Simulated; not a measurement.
GaP: the effect of functional

GaP:

```
Ga P
1.0
     1.92997    1.11427    6.38765
    -1.92997    1.11427    6.38765
     0.00000   -2.22854    6.38765
Ga P
2 2
Direct
  0.56463 0.56463 0.56463
  0.43537 0.43537 0.43537
  0.94261 0.94261 0.94261
  0.05739 0.05739 0.05739
```

Measurements of this composition are mostly on another form, of space group No. 216.

The cell isn't the ideal one: volume scaled by 0.98.

Alike in all runs:

```yaml
Program: an electronic-structure code
Task: single point
Potentials_or_basis: all-electron LAPW, scalar-relativistic
Basis_error_allowed: 0.002 eV/atom
k_mesh: 8 × 8 × 8
Occupations: fermi-dirac, width 0.05 eV
Spin: no spin polarisation
```

| functional | cutoff | gap on the mesh (eV) | pressure (GPa) | largest force (eV/Å) |
| --- | --- | --- | --- | --- |
| LDA | 290 eV (chosen from the basis error) | ? | ? | ? |
| PBEsol | 289 eV (chosen from the basis error) | 0.73 | -1.4 | 0.16 |
| r2SCAN | 289 eV (chosen from the basis error) | 1.07 | -0.8 | 0.11 |

Task: What does the run with functional LDA give?

Result: gap on the mesh 0.72 eV; pressure -3.4 GPa; largest force 0.18 eV/Å.

A k mesh can miss the band edges.

Wall time of the runs with 4 atoms in the input: LDA single point, 22 s; PBEsol single point, 22 s; r2SCAN single point, 25 s. They ran on 2 threads of Arm Neoverse V2. Each time covers all that its run computed. The hosts were shared, and the program was a development build.
